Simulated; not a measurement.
Debugging a projected density of states of GaSb, space group I-4m2 (the Python package of the program (0.2.0)).

`pdos_gasb.py`
```python
# -*- coding: utf-8 -*-
import warnings

import dft
import matplotlib.pyplot as plt
import numpy as np


def main():
    warnings.simplefilter("ignore", dft.DeckWarning)

    system = (
        dft.Lattice.from_parameters(5.50687, 5.50687, 3.18141, alpha=90, beta=90, gamma=90)
        .space_group(119, hermann_mauguin="I-4m2")
        .atom("Ga", (0.0, 0.5, 0.25))
        .atom("Sb", (0.0, 0.0, 0.0))
        .primitive()
    )

    calc = (
        system.calculation()
        .functional("lda")
        .kpoints(6, 6, 6)
        .occupations("Fixed")
        .scf(extra_bands=10)
        .density_of_states(projected=True, method="smearing", broadening_width=0.15, energy_step=0.1)
    )
    done = calc.run(threads=1, pin="off")
    report = done.report

    dos = done.density_of_states()
    energy = np.asarray(dos.energies_ev) - dos.fermi_ev
    curves = {}
    for site in done.projected_density_of_states().sites:
        for shell in site.shells:
            weight = sum(np.sum(curve.g_bin_mean_per_ev, axis=0) for curve in shell.curves)
            name = f"{site.species} {shell.label}"
            curves[name] = curves.get(name, 0) + weight

    window = (energy > -10) & (energy < 4)
    fig, ax = plt.subplots(figsize=(5.5, 3.5))
    for name, g in curves.items():
        if g[window].max() > 0.05:
            ax.plot(energy[window], g[window], label=name, lw=1)
            print(f"{name:8s} peak {g[window].max():7.3f} states/eV at {energy[window][g[window].argmax()]:6.2f} eV")
    ax.set(xlabel="E - E_F (eV)", ylabel="states/eV")
    ax.legend(fontsize=7)
    fig.tight_layout()
    fig.savefig("pdos.png", dpi=100)


if __name__ == "__main__":
    main()
```

```console
$ python pdos_gasb.py
RunWarning: iter 1: σ=0 fill of 14 bands saw a band overlap (occupied 11.3830 eV > unoccupied 6.6141 eV) — on an unconverged iterate often a transient of an unconverged empty band; one that stands at the close is told there (band_overlap_at_count); if the run fails to converge, the spectrum is likely genuinely metallic at σ=0 — use a smearing of finite width or the tetrahedron method (which not every kind of run takes: see the entry of scf.occupations.method in the input reference), with at [...]
RunWarning: the bands overlap at the fill by count (14 filled at each k-point of a channel): the highest filled level, 11.420724 eV at k-index 3, stands 4.8038 eV over the lowest empty one, 6.616894 eV at k-index 25, so that a fill of the lowest levels lies lower and no gap is reported. A metal, or a carrier in a host's bands, wants a smearing of finite width or the tetrahedron method (`scf.occupations.method`). A defect's level that its images broaden is meant whole, and this fill is then the [...]
Ga 4S    peak   0.820 states/eV at  -7.28 eV
Ga 4P    peak   1.122 states/eV at   2.82 eV
Sb 5S    peak   0.342 states/eV at  -9.98 eV
Sb 5P    peak   1.426 states/eV at  -3.48 eV
```
(Warnings from the package without file and line, shortened.)

The script ran to its end, but the result can't be trusted. Why?

The fault: fixed occupations, though the bands overlap at this level of theory. The change:

Script `pdos_gasb.py`:
```python
# -*- coding: utf-8 -*-
import warnings

import dft
import matplotlib.pyplot as plt
import numpy as np


def main():
    warnings.simplefilter("ignore", dft.DeckWarning)

    system = (
        dft.Lattice.from_parameters(5.50687, 5.50687, 3.18141, alpha=90, beta=90, gamma=90)
        .space_group(119, hermann_mauguin="I-4m2")
        .atom("Ga", (0.0, 0.5, 0.25))
        .atom("Sb", (0.0, 0.0, 0.0))
        .primitive()
    )

    calc = (
        system.calculation()
        .functional("lda")
        .kpoints(6, 6, 6)
        .occupations("fermi_dirac", width=0.05)
        .scf(extra_bands=10)
        .density_of_states(projected=True, method="smearing", broadening_width=0.15, energy_step=0.1)
    )
    done = calc.run(threads=1, pin="off")
    report = done.report

    dos = done.density_of_states()
    energy = np.asarray(dos.energies_ev) - dos.fermi_ev
    curves = {}
    for site in done.projected_density_of_states().sites:
        for shell in site.shells:
            weight = sum(np.sum(curve.g_bin_mean_per_ev, axis=0) for curve in shell.curves)
            name = f"{site.species} {shell.label}"
            curves[name] = curves.get(name, 0) + weight

    window = (energy > -10) & (energy < 4)
    fig, ax = plt.subplots(figsize=(5.5, 3.5))
    for name, g in curves.items():
        if g[window].max() > 0.05:
            ax.plot(energy[window], g[window], label=name, lw=1)
            print(f"{name:8s} peak {g[window].max():7.3f} states/eV at {energy[window][g[window].argmax()]:6.2f} eV")
    ax.set(xlabel="E - E_F (eV)", ylabel="states/eV")
    ax.legend(fontsize=7)
    fig.tight_layout()
    fig.savefig("pdos.png", dpi=100)


if __name__ == "__main__":
    main()
```

After the fix:

```console
$ python pdos_gasb.py
Ga 4S    peak   0.841 states/eV at  -5.63 eV
Ga 4P    peak   0.910 states/eV at   3.37 eV
Sb 5S    peak   0.704 states/eV at  -8.63 eV
Sb 5P    peak   1.363 states/eV at  -1.83 eV
```

The mesh is modest for a metal, so energies can be off by several to tens of meV an atom and pressures by half a GPa or more; differences at equal mesh fare better. Peaks are the largest values inside the energy window taken; deeper bands lie outside it. The structure comes from a database of computed cells and needn't be a stable or known phase. Curves are summed over the cell's atoms. Only shells that the potentials hold have channels, so projections don't add up to the total, least of all where a shell is missing (p of most metals); heights and places of peaks move with the mesh. The density of states is complete only as far up as bands were computed. Wall time of the script: 4.9 s on 1 thread of Arm Neoverse V1, on a shared host, peak memory 0.43 GiB.

(A comment or docstring line of the script was reworded after the run, the code is as it ran; lines on the test bed's own set-up are left out of the output.)
